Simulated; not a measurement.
# TiW (Cmmm): equation of state

How stiff is TiW in PBEsol, and what volume does it want? The cell is scaled to several volumes.

All numbers are computed with an electronic-structure code; they aren't measurements. Logs are shortened: lines on timing, memory, paths and dates and some standing lists are left out, and cuts for length are marked.

## (1) Starting point

The structure is orthorhombic, space group Cmmm (No. 65). Conventional cell: a = 3.187 Å, b = 4.509 Å, c = 4.468 Å, α = 90.00°, β = 90.00°, γ = 90.00°. W (site symmetry mmm) is surrounded by 4 Ti at 2.74 Å and 4 W at 2.76 Å. Ti (site symmetry mmm) is surrounded by 4 W at 2.74 Å and 4 Ti at 2.76 Å.

The cell comes from a database or a generator and needn't be the stable form of this composition.

## (2) Single point, PBEsol, 15.09 Å³/atom (volume scaled by 0.94)

Input file input.yaml:

```yaml
crystal:
  lattice:
    - [1.5611910866, -2.2086084784, 0.0]
    - [1.5611910866, 2.2086084784, 0.0]
    - [0.0, 0.0, 4.3769051516]
  atoms:
    - { symbol: W, position: [0.5, 0.5, 0.5] }
    - { symbol: Ti, position: [0.0, 0.0, 0.0] }
hamiltonian:
  xc: pbesol
  pseudopotentials: { kind: paw }
kpoints:
  mp_grid: { grid: [10, 10, 6] }
scf:
  occupations: { method: fermi_dirac, width: 0.05 }
output:
  forces: true
  stress: true
  eigenvalues: true
  write_density: true
  write_potential: true
  elf: true
  volumetric_format: npy
```

Potentials or basis: built-in PAW.

On the command line:

```sh
> dft run input.yaml --threads 2 --pin off --max-ram 5632MiB --backend cpu --events-out ev --progress --plain --runs-dir out
```

The program printed:

```text
Warning: RAYON_NUM_THREADS=2 ignored (pool sized by the plan → 2); use --threads N
Engine: dft, x86_64-unknown-linux-gnu
Pseudopotentials: kind: paw
Pseudopotential: W, paw, valence charge 14, recommended cutoff 420 eV (normal), W.paw
Pseudopotential: Ti, paw, valence charge 12, recommended cutoff 420 eV (normal), Ti.paw
Functional definition: PBEsol
  exchange = pbesol_x
  correlation = pbesol_c
Crystal: 2 atoms, lattice volume = 30.184 Å³
Basis set: ecut = 420 eV, 609 PW (Γ), exchange–correlation on 40×40×60 points (8 copies of the dense FFT grid, shifted against one another)
Bands: 17, of which v1, the nominal top of the filled ones, is band 13 counted from 1 (12 counted from 0)
Symmetry: 8 space group operations
Space group: Cmmm (ITA 65), of the structure as read, at distance tolerance 3.1e-5 Å
k-points: 124 of 600
Non-local potential: W, projectors of the file, l = 0: 3, l = 1: 2, l = 2: 2, l = 3: 1
Non-local potential: Ti, projectors of the file, l = 0: 3, l = 1: 2, l = 2: 3, l = 3: 1
PAW form: soft (Blöchl's): semilocal exchange-correlation on the pseudo side does not see the compensation charge
PAW frozen core: W, regenerated for the run's functional, and the local potential with it (the file was generated under x = pbe(κ = 0.804, μ = 0.2195149727645171), c = pbe(β = 0.06672455060314922))
PAW frozen core: Ti, regenerated for the run's functional, and the local potential with it (the file was generated under x = pbe(κ = 0.804, μ = 0.2195149727645171), c = pbe(β = 0.06672455060314922))
PAW one-centre angular grid: W, 590 points (default); XC on 64 Gauss nodes
PAW one-centre angular grid: Ti, 590 points (default); XC on 64 Gauss nodes
Initial density: superposition of atomic densities (neutral atoms: chi_scale 0, normalization atom), corrected by the library's trained network
Initial wavefunctions: pseudopotential atomic-orbital guess
Functional: x = pbesol(κ = 0.804, μ = 0.12345679012345678), c = pbesol(β = 0.046)
SCF iter   1: F=—  HF=-12730.509506 eV  |F-HF|=—  |Δ(HF+E_count)|=         —  Δρ=1.40e-2  dr2=1.32e-1  ethr=1.77e-3  ⟨swp⟩=4.9  Hψ=8742  notcnv=0
preconditioner: auto → none  [metal: Δε(μ)=0.021 eV  Ē_g=4.688 eV  σ=0.050 eV  W_gap=0.10  n_scr=6 (ndim 8)  ℏωp=21.4 eV  f_vac=0.000  D(μ)=2.61/eV (n_scr^D=30)  sad-step TF]
SCF iter   2: F=—  HF=-12730.504338 eV  |F-HF|=—  |Δ(HF+E_count)|=   5.17e-3  Δρ=1.08e-2  dr2=8.66e-2  ethr=5.09e-4  ⟨swp⟩=1.1  Hψ=3107  notcnv=0
SCF iter   3: F=—  HF=-12730.495738 eV  |F-HF|=—  |Δ(HF+E_count)|=   8.60e-3  Δρ=1.23e-3  dr2=2.61e-4  ethr=3.33e-4  ⟨swp⟩=2.1  Hψ=2899  notcnv=0
SCF iter   4: F=—  HF=-12730.495661 eV  |F-HF|=—  |Δ(HF+E_count)|=   7.72e-5  Δρ=3.16e-4  dr2=2.47e-5  ethr=1.00e-6  ⟨swp⟩=2.0  Hψ=3373  notcnv=0
SCF iter   5: F=—  HF=-12730.495648 eV  |F-HF|=—  |Δ(HF+E_count)|=   1.33e-5  Δρ=8.01e-5  dr2=2.82e-6  ethr=9.50e-8  ⟨swp⟩=2.9  Hψ=3782  notcnv=0  defer=1
SCF iter   6: F=-12730.495647 eV  HF=-12730.495647 eV  |F-HF|=2.64e-8  |Δ(HF+E_count)|=   7.34e-7  Δρ=1.11e-5  dr2=3.88e-8  ethr=3.85e-10  ⟨swp⟩=6.4  Hψ=13475  notcnv=0
the search or the solves at the SCF's close seem to have found levels that the self-consistency loop had missed (the run counts 1). By its estimate they hold under 1e-12 electrons; where the run keeps them, the occupations were computed again with them
SCF 1 converged in 6 iterations: F = -12730.495647 eV  dr2 = 3.88e-8
SCF converged after 6 iterations
Free energy (F): -12730.495647 eV
Harris-Foulkes:  -12730.495647 eV  (|F-HF|=2.64e-8)
Internal energy: -12730.473117 eV  (E = F + TS)
E sigma→0 (E₀):  -12730.484382 eV
Entropy (-TS):   -0.022530 eV (-11.265 meV/atom)
Fermi energy:    19.111100 eV
--- Per-component energies (eV) ---
  E_band       = -201.531146
  E_kinetic    = 727.781103
  E_local      = -1314.250916  (includes V_loc(G=0)·N_el)
  E_nonlocal   = 13.724932
  E_hartree    = 516.138347
  E_xc         = -363.563860
  E_vxc        = -362.390239  (∫ρ·V_xc dr)
  E_paw        = -9459.337260  (= ΣΔE_a)
  E_vpaw       = -298.673111  (= ΣTr[D̂ρ^β])
  E_aug_tail   = 0.000054  (compensation charges beyond the density's cutoff)
  E_ewald      = -2851.326693
  E_core_change = 0.361176  (= ΣΔE_core)
  E_smearing   = -0.022530  (= −TS)
  E_closure    = 0.000000  (closes the sum)
  Σ components = -12730.495647   (vs F -12730.495647, Δ=0.00e0)
--- Forces (eV/Å), atoms counted from 1 ---
  atom   1  W      0.00000000     0.00000000     0.00000000
  atom   2  Ti     0.00000000     0.00000000     0.00000000
  max |Σ_I F_I| component: 6.51e-30 eV/Å
--- Stress (GPa, compression-positive) ---
        7.731180       0.000000       0.000000
        0.000000       9.224280       0.000000
        0.000000       0.000000       6.929940
  P = ⅓ Tr σ = 7.9618 GPa (79.618 kbar)
--- Band table (eV; the first three rows and the last of 124) ---
  k-point 0: bands = ["-54.0261", "-36.7985", "-18.4283", "-17.8853", "-17.6525", "-13.0694", "-12.8567", "-12.7393", "11.2439", "14.7862", "16.8839", "19.4316", "19.5802", "19.7891", "20.8854", "22.2395", "22.2658"]
  k-point 1: bands = ["-54.0261", "-36.7992", "-18.4124", "-17.8839", "-17.6524", "-13.0975", "-12.8601", "-12.7392", "11.5078", "14.8691", "16.9595", "19.5230", "19.6551", "19.7085", "20.1848", "22.0684", "22.2681"]
  k-point 2: bands = ["-54.0260", "-36.8007", "-18.3800", "-17.8809", "-17.6523", "-13.1540", "-12.8669", "-12.7391", "12.1502", "14.9956", "17.1341", "18.7253", "19.3670", "19.6584", "20.5104", "21.6903", "22.0645"]
  k-point 123: bands = ["-53.8851", "-36.6071", "-18.9050", "-18.3950", "-18.1364", "-13.6093", "-13.2225", "-13.0019", "14.8484", "16.1046", "17.1657", "17.8312", "19.3346", "20.3750", "20.3860", "21.1060", "23.8966"]
```

Run time: 7 s. Hardware: 2 threads of AMD EPYC, shared host; peak memory 0.41 GiB.

Results:

```
Free energy            : -12730.4956 eV
Pressure               : 8.0 GPa
Band gap on the k mesh : none (metal or under the smearing width)
```

Caveat: the PAW data sets come from PBE, with cores solved anew for the run's functional, which leaves a small shift of forces and pressure.

## (3) Single point, PBEsol, 15.41 Å³/atom (volume scaled by 0.96)

Input file input.yaml:

```yaml
crystal:
  lattice:
    - [1.5721857523, -2.2241625717, 0.0]
    - [1.5721857523, 2.2241625717, 0.0]
    - [0.0, 0.0, 4.4077294428]
  atoms:
    - { symbol: W, position: [0.5, 0.5, 0.5] }
    - { symbol: Ti, position: [0.0, 0.0, 0.0] }
hamiltonian:
  xc: pbesol
  pseudopotentials: { kind: paw }
kpoints:
  mp_grid: { grid: [10, 10, 6] }
scf:
  occupations: { method: fermi_dirac, width: 0.05 }
output:
  forces: true
  stress: true
  eigenvalues: true
```

Potentials or basis: built-in PAW.

On the command line:

```sh
> dft run input.yaml --threads 2 --pin off --max-ram 5632MiB --backend cpu --events-out ev --progress --plain --runs-dir out
```

Wall time 5.3 s (2 threads of AMD EPYC, shared host); peak memory 0.41 GiB.

Results (log left out):

* Free energy: -12730.5177 eV
* Pressure: 3.1 GPa
* Band gap on the k mesh: none (metal or under the smearing width)

Caveat: the PAW data sets come from PBE, with cores solved anew for the run's functional, which leaves a small shift of forces and pressure.

## (4) Single point, PBEsol, 15.73 Å³/atom (volume scaled by 0.98)

Edit input.yaml of step 3 so:

```diff
@@ -2,5 +2,5 @@
   lattice:
-    - [1.5721857523, -2.2241625717, 0.0]
-    - [1.5721857523, 2.2241625717, 0.0]
-    - [0.0, 0.0, 4.4077294428]
+    - [1.5830287553, -2.2395021087, 0.0]
+    - [1.5830287553, 2.2395021087, 0.0]
+    - [0.0, 0.0, 4.4381285375]
   atoms:
@@ -19 +19,5 @@
   eigenvalues: true
+  write_density: true
+  write_potential: true
+  elf: true
+  volumetric_format: npy
```

On the command line:

```sh
> dft run input.yaml --threads 2 --pin off --max-ram 5632MiB --backend cpu --events-out ev --progress --plain --runs-dir out
```

Wall time 7.9 s (2 threads of AMD EPYC, shared host); peak memory 0.41 GiB.

It converged, with:

```yaml
Free_energy: -12730.5213 eV
Pressure: -1.3 GPa
Band_gap_on_the_k_mesh: none (metal or under the smearing width)
```

Caveat: the PAW data sets come from PBE, with cores solved anew for the run's functional, which leaves a small shift of forces and pressure.

## (5) Single point, PBEsol, 16.06 Å³/atom

Input file input.yaml:

```yaml
crystal:
  lattice:
    - [1.59372522, -2.2546343387, 0.0]
    - [1.59372522, 2.2546343387, 0.0]
    - [0.0, 0.0, 4.4681168022]
  atoms:
    - { symbol: W, position: [0.5, 0.5, 0.5] }
    - { symbol: Ti, position: [0.0, 0.0, 0.0] }
hamiltonian:
  xc: pbesol
  pseudopotentials: { kind: paw }
kpoints:
  mp_grid: { grid: [10, 10, 6] }
scf:
  occupations: { method: fermi_dirac, width: 0.05 }
output:
  forces: true
  stress: true
  eigenvalues: true
```

On the command line:

```sh
> dft run input.yaml --threads 2 --pin off --max-ram 5632MiB --backend cpu --events-out ev --progress --plain --runs-dir out
```

Run time: 5.8 s. Hardware: 2 threads of AMD EPYC, shared host; peak memory 0.41 GiB.

Results (log left out):

```yaml
Free_energy: -12730.5082 eV
Pressure: -5.2 GPa
Band_gap_on_the_k_mesh: none (metal or under the smearing width)
```

Caveat: the PAW data sets come from PBE, with cores solved anew for the run's functional, which leaves a small shift of forces and pressure.

## (6) Single point, PBEsol, 16.38 Å³/atom (volume scaled by 1.02)

Edit input.yaml of step 5 so:

```diff
@@ -2,5 +2,5 @@
   lattice:
-    - [1.59372522, -2.2546343387, 0.0]
-    - [1.59372522, 2.2546343387, 0.0]
-    - [0.0, 0.0, 4.4681168022]
+    - [1.6042799993, -2.2695661271, 0.0]
+    - [1.6042799993, 2.2695661271, 0.0]
+    - [0.0, 0.0, 4.4977078421]
   atoms:
```

Potentials or basis: built-in PAW.

On the command line:

```sh
> dft run input.yaml --threads 2 --pin off --max-ram 5632MiB --backend cpu --events-out ev --progress --plain --runs-dir out
```

It took 5.4 s on 2 threads of AMD EPYC, shared host; peak memory 0.41 GiB.

It converged, with:

| Item | Value |
| --- | --- |
| Free energy | -12730.4799 eV |
| Pressure | -8.8 GPa |
| Band gap on the k mesh | none (metal or under the smearing width) |

Caveat: the PAW data sets come from PBE, with cores solved anew for the run's functional, which leaves a small shift of forces and pressure.

## (7) Single point, PBEsol, 16.70 Å³/atom (volume scaled by 1.04)

Edit input.yaml of step 6 so:

```diff
@@ -2,5 +2,5 @@
   lattice:
-    - [1.6042799993, -2.2695661271, 0.0]
-    - [1.6042799993, 2.2695661271, 0.0]
-    - [0.0, 0.0, 4.4977078421]
+    - [1.6146976937, -2.2843039824, 0.0]
+    - [1.6146976937, 2.2843039824, 0.0]
+    - [0.0, 0.0, 4.5269145555]
   atoms:
@@ -19 +19,5 @@
   eigenvalues: true
+  write_density: true
+  write_potential: true
+  elf: true
+  volumetric_format: npy
```

On the command line:

```sh
> dft run input.yaml --threads 2 --pin off --max-ram 5632MiB --backend cpu --events-out ev --progress --plain --runs-dir out
```

It took 7.4 s on 2 threads of AMD EPYC, shared host; peak memory 0.41 GiB.

The run converged. Its results:

```
Free energy            : -12730.4378 eV
Pressure               : -12.1 GPa
Band gap on the k mesh : none (metal or under the smearing width)
```

Caveat: the PAW data sets come from PBE, with cores solved anew for the run's functional, which leaves a small shift of forces and pressure.

## (8) Single point, PBEsol, 17.02 Å³/atom (volume scaled by 1.06)

Input file input.yaml:

```yaml
crystal:
  lattice:
    - [1.6249826697, -2.2988540816, 0.0]
    - [1.6249826697, 2.2988540816, 0.0]
    - [0.0, 0.0, 4.5557491836]
  atoms:
    - { symbol: W, position: [0.5, 0.5, 0.5] }
    - { symbol: Ti, position: [0.0, 0.0, 0.0] }
hamiltonian:
  xc: pbesol
  pseudopotentials: { kind: paw }
kpoints:
  mp_grid: { grid: [10, 10, 6] }
scf:
  occupations: { method: fermi_dirac, width: 0.05 }
output:
  forces: true
  stress: true
  eigenvalues: true
```

On the command line:

```sh
> dft run input.yaml --threads 2 --pin off --max-ram 5632MiB --backend cpu --events-out ev --progress --plain --runs-dir out
```

It took 6.5 s on 2 threads of AMD EPYC, shared host; peak memory 0.42 GiB.

It converged, with:

```
Free energy            : -12730.3832 eV
Pressure               : -15.1 GPa
Band gap on the k mesh : none (metal or under the smearing width)
```

Caveat: the PAW data sets come from PBE, with cores solved anew for the run's functional, which leaves a small shift of forces and pressure.

## (9) Equation of state, PBEsol

Potentials or basis: built-in PAW.

No new run: the results of the series are fitted here.

Results:

```
Equilibrium volume                        : 15.64 Å³/atom
Bulk modulus at fixed shape and positions : 209 GPa
Pressure derivative of the bulk modulus   : 3.8
```

Energy against volume, from the lowest point:
```csv
volume (Å³/atom),energy (meV/atom)
15.092,12.84
15.413,1.80
15.734,0.00
16.055,6.56
16.376,20.71
16.697,41.75
17.018,69.04
```

Caveat: the cell was scaled at fixed shape and fractional positions, which overstates the stiffness of a crystal with free parameters, most of all of layers and chains.
